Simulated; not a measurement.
**Field gradients at the nuclei of P2Ru**

```
P Ru
1.0
     5.11690    0.00000    0.00000
     0.00000    5.89150    0.00000
     0.00000    0.00000    2.87090
P Ru
4 2
Direct
  0.16170 0.37270 0.00000
  0.83830 0.62730 0.00000
  0.66170 0.12730 0.50000
  0.33830 0.87270 0.50000
  0.00000 0.00000 0.00000
  0.50000 0.50000 0.50000
```

Atom numbers follow the list: P1, P2, P3, P4, Ru5, Ru6.

The cell is COD entry 9009913, as deposited and not checked against the literature; nothing was relaxed.

Methods: DFT, PBE, all-electron PAW with datasets made for the crystal, scalar-relativistic; DFT, PBE, PAW with the program's default frozen-core files, scalar-relativistic.

For the crystal-made all-electron datasets (AE datasets): a Γ-centred 7×6×12 k mesh, Fermi–Dirac smearing of 0.05 eV, cutoff 300 eV (chosen by the program for this cell), no spin polarisation. PAW takes a cutoff of 420 eV at this cell. The runs share mesh, smearing and spin set-up.

No spin–orbit coupling: at heavy atoms the gradients can be off by tens of per cent for that reason.

Vzz is the principal value of largest size of the traceless field-gradient tensor, in 10²¹ V/m², and η = (Vxx − Vyy)/Vzz with |Vzz| ≥ |Vyy| ≥ |Vxx|.

| site | site symmetry | Vzz (η), AE datasets | Vzz (η), PAW |
| --- | --- | --- | --- |
| P1 | ..m | -7.65 (η = 0.72) | -7.65 (η = 0.71) |
| Ru5 | ..2/m | 15.93 (η = 0.95) | 15.46 (η = 0.97) |

The Cartesian tensor at Ru5 from AE datasets, in 10²¹ V/m²:

```
 -1.90  -4.49   0.00
 -4.49 -14.03   0.00
  0.00   0.00  15.93
```

Timing: of two timed runs behind this (inputs of 6 atoms), the shorter took 61 s of wall time and the longer 80 s, on 2 threads (processor not recorded). The program was a development build.
